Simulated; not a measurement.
A 6-atom cell of BeI2 started from a crystallographic database, relaxed with r2SCAN+rVV10. It is orthorhombic, Ibam (No. 72); conventional cell a = 5.991 Å, b = 11.329 Å, c = 6.004 Å, 33.96 Å³ an atom. Be is surrounded by 4 I at 2.42 Å; I is surrounded by 2 Be at 2.42 Å.

The axes x, y and z are those of this cell:
```
Be I
1.0
    -2.99530    5.66462    3.00206
     2.99530   -5.66462    3.00206
     2.99530    5.66462   -3.00206
Be I
2 4
Direct
  0.25000 0.25000 0.00000
  0.75000 0.75000 0.00000
  0.11861 0.22394 0.34254
  0.88139 0.77606 0.65746
  0.38139 0.72394 0.10533
  0.61861 0.27606 0.89467
```

Unstrained: The PBE gap is indirect, 3.813 eV (Γ–Σ₀ (0.88 of the way from Γ) to k = (0.438, 0.438, -0.438)), below the direct gap of 4.074 eV at Γ. With r2SCAN the valence top lies at Γ–Σ₀ (0.88 of the way from Γ) and the conduction bottom at k = (0.438, 0.438, -0.438), 4.249 eV higher; the smallest vertical gap, at Γ, is 4.525 eV. HSE06 gives an indirect gap of 4.778 eV, from Γ to k = (0.438, 0.438, -0.438); the least direct gap is 4.986 eV at Γ. Meshes: PBE 6×6×6, r2SCAN 6×6×6, HSE06 4×4×4. Strains are changes of length per length. After each strain the atoms were relaxed again with r2SCAN+rVV10 in this cell and within any symmetry left, so distortions that break it or need a larger cell weren't tested; points keep the names that they have in the unstrained zone. (Simulation; spin polarisation is off.)

(1) Apply uniaxial +1.64 % along y, other directions held. How far does the gap move, against the unstrained cell?

(2) Estimate what isotropic +2.95 % on every length does to the gap.

(3) Estimate what uniaxial -2.68 % along z, other directions held does to the gap.

(4) Order the strained cells by their HSE06 gap, smallest first.
A. uniaxial -2.68 % along z, other directions held
B. uniaxial +1.64 % along y, other directions held
C. isotropic +2.95 % on every length

## Answers

(1) PBE: the gap goes from 3.813 to 3.836 eV (+0.023 eV). r2SCAN: the gap goes from 4.249 to 4.272 eV (+0.024 eV). HSE06: the gap goes from 4.778 to 4.830 eV (+0.052 eV); the edges go from Γ → (0.438, 0.438, -0.438) to (0.271, -0.271, -0.281) → (0.427, 0.427, -0.427).

(2) PBE: the gap goes from 3.813 to 3.940 eV (+0.127 eV). r2SCAN: the gap goes from 4.249 to 4.376 eV (+0.127 eV). HSE06: the gap goes from 4.778 to 4.942 eV (+0.164 eV); the edges go from Γ → (0.438, 0.438, -0.438) to Γ–Σ₀ (0.85) → (0.417, 0.422, -0.422).

(3) PBE: the gap goes from 3.813 to 3.768 eV (-0.045 eV); the edges go from Γ–Σ₀ (0.88) → (0.438, 0.438, -0.438) to Γ → (0.427, 0.427, -0.427). r2SCAN: the gap goes from 4.249 to 4.213 eV (-0.036 eV); the edges go from Γ–Σ₀ (0.88) → (0.438, 0.438, -0.438) to Γ → (0.427, 0.427, -0.427). HSE06: the gap goes from 4.778 to 4.714 eV (-0.063 eV).

(4) A (4.71 eV), B (4.83 eV), C (4.94 eV).

Spin-orbit coupling is left out, which matters wherever the heavy atoms make up the band edges.

Where an edge lies off the special points, it is a point of the mesh or the k point where a search put PBE's edge or least direct gap, reused for the other functionals, whose own edges may lie a little apart.

Coordinates of k points refer to the reciprocal vectors of the primitive cell of the runs.

Wall times with 6 atoms in the input: PBE single point (4 runs), 7.2 to 9.4 s each; r2SCAN single point (4 runs), 18 to 22 s each; HSE06 single point (4 runs), 3.8 to 4.6 min each. They ran on 4 threads of Arm Neoverse V1. Launch command: `dft run input.yaml --threads 4 --pin off --max-ram 4608MiB --backend cpu --events-out ev --progress --plain --runs-dir out`. Each time covers all that its run computed. The hosts were shared with other jobs. The program was a development build.
